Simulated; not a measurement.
# LuSb: equation of state

The task here is to estimate one member of a computed series from the others.

Computed with an electronic-structure code (DFT PBEsol, scalar-relativistic, unless a step's input says otherwise).

## The structure to begin with

Symmetry: Fm-3m, No. 225, cubic system. The conventional cell has a = 6.079 Å, b = 6.079 Å, c = 6.079 Å, α = 90.00°, β = 90.00°, γ = 90.00°. Around Lu (site symmetry m-3m) lie 6 Sb at 3.04 Å. Sb (site symmetry m-3m) has 6 Lu at 3.04 Å as nearest neighbours.

Structure file:

```
Lu Sb
1.0
     0.00000    3.03933    3.03933
     3.03933    0.00000    3.03933
     3.03933    3.03933    0.00000
Lu Sb
1 1
Cartesian
  0.0000 0.0000 0.0000
  3.0393 3.0393 3.0393
```

The cell is one relaxed in the Materials Project, used as it stands.

Atoms are numbered in the order of the input: Lu1, Sb2.

Set-up of the first run:

The input, input.yaml:

```yaml
crystal:
  lattice:
    - [0.0, 2.9778140734, 2.9778140734]
    - [2.9778140734, 0.0, 2.9778140734]
    - [2.9778140734, 2.9778140734, 0.0]
  atoms:
    - { symbol: Lu, position: [0.0, 0.0, 0.0] }
    - { symbol: Sb, position: [0.5, 0.5, 0.5] }
kpoints:
  mp_grid: { grid: [12, 12, 12] }
scf:
  occupations: { method: fermi_dirac, width: 0.03 }
hamiltonian:
  xc: pbesol
  pseudopotentials: { kind: all_electron, lapw: { basis_error: 0.001 } }
output:
  forces: true
  stress: true
  eigenvalues: true
```

Started as:

```console
dft run input.yaml --threads 1 --pin off --max-ram 2048MiB --backend cpu --events-out ev --progress --plain --runs-dir out
```

Among the steps run: Volume × 0.9405, LAPW; Volume × 0.9405, PAW; Volume × 0.9405, crystal datasets; Volume × 0.97, LAPW; Volume × 0.97, PAW; Volume × 1.03, LAPW; Volume × 1.03, PAW; Volume × 1.06, LAPW; Volume × 1.06, PAW; Volume × 1.06, crystal datasets.

One of the session's tables, all rows but one given; the rest of the session is left out.

It belongs to the step «The equation of state». 

```
          method  volume (Å³/atom)  pressure (GPa)
            LAPW            26.405            1.48
            LAPW            27.234           -0.65
            LAPW            28.076           -2.52
            LAPW            28.918           -4.12
            LAPW            29.760           -5.50
             PAW            26.405            1.46
             PAW            27.234               ?
             PAW            28.076           -2.54
             PAW            28.918           -4.14
             PAW            29.760           -5.51
crystal datasets            26.405            1.48
crystal datasets            28.076           -2.52
crystal datasets            29.760           -5.50
```

Estimate the missing values for PAW, 27.234.

The run gave: pressure (GPa): -0.67. In the column «pressure (GPa)» it lies between crystal datasets, 28.076 (-2.52) and LAPW, 27.234 (-0.65).

To keep in mind: Warnings in the runs' records: gradients without spin orbit, crystal datasets made.

Run times: 13 timed runs behind this (inputs of 2 atoms) took 4.3 to 18 s of wall time each (median 12 s), on one thread (processor not recorded). The program was a development build.
